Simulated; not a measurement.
## LuCuS2: the effect of exact exchange

Crystal: LuCuS2.

```
CELL_PARAMETERS angstrom
3.82995 0.00000 0.00000
-1.91498 3.31684 0.00000
0.00000 0.00000 6.06581
ATOMIC_POSITIONS crystal
Lu 0.33333 0.66667 0.00287
Cu 0.66667 0.33333 0.39768
S 0.00000 0.00000 0.26903
S 0.66667 0.33333 0.77343
```

The cell comes from a database or a generator and needn't be the stable form of this composition.

Alike in all runs:

| Property | Result |
| --- | --- |
| Program | unnamed code |
| Task | single point |
| Functional | HSE06 form with a typed share of exact exchange |
| Potentials or basis | built-in PAW |
| Cutoff | 420 eV (not typed: the program's choice for these potentials) |
| k mesh | 4 × 4 × 3 |
| Occupations | fermi-dirac, width 0.05 eV |
| Spin | no spin polarisation |

```csv
exact exchange,gap on the mesh (eV),pressure (GPa),largest force (eV/Å)
0.25,?,?,?
0.3,2.71,2.7,0.15
0.4,3.18,2.8,0.23
0.5,3.66,3.0,0.32
```

Question: What does the run with exact exchange 0.25 give?

Answer: gap on the mesh 2.49 eV; pressure 2.6 GPa; largest force 0.11 eV/Å.

Worked out: A straight line through the other rows of the gap on the mesh, of slope 4.75 eV per unit of exact exchange, extrapolates to 2.47 eV, against the run's 2.49. A straight line through the other rows of the pressure, of slope 1.5 GPa per unit of exact exchange, extrapolates to 2.6 GPa, against the run's 2.6. A straight line through the other rows of the largest force, of slope 0.85 eV/Å per unit of exact exchange, extrapolates to 0.11 eV/Å, against the run's 0.11.

Caveats: all runs use coarse meshes; odd divisions of the mesh miss points on the zone boundary, where band edges often lie, so the gap on the mesh can be too wide; spin-orbit coupling is left out, which moves the levels of the heavy elements; the PAW data sets come from PBE, with cores solved anew for the run's functional, which leaves a small shift of forces and pressure; the thresholds are loose for stress.

A k mesh can miss the band edges.

Cost: 4 timed runs behind this (inputs of 4 atoms) needed 29 to 31 s of wall time each, on 2 threads of Arm Neoverse V2. Launch command: `dft run input.yaml --threads 2 --pin off --max-ram 5632MiB --backend cpu --events-out ev --progress --plain --runs-dir out`. The hosts were shared, so the times are rough. The program was a development build.
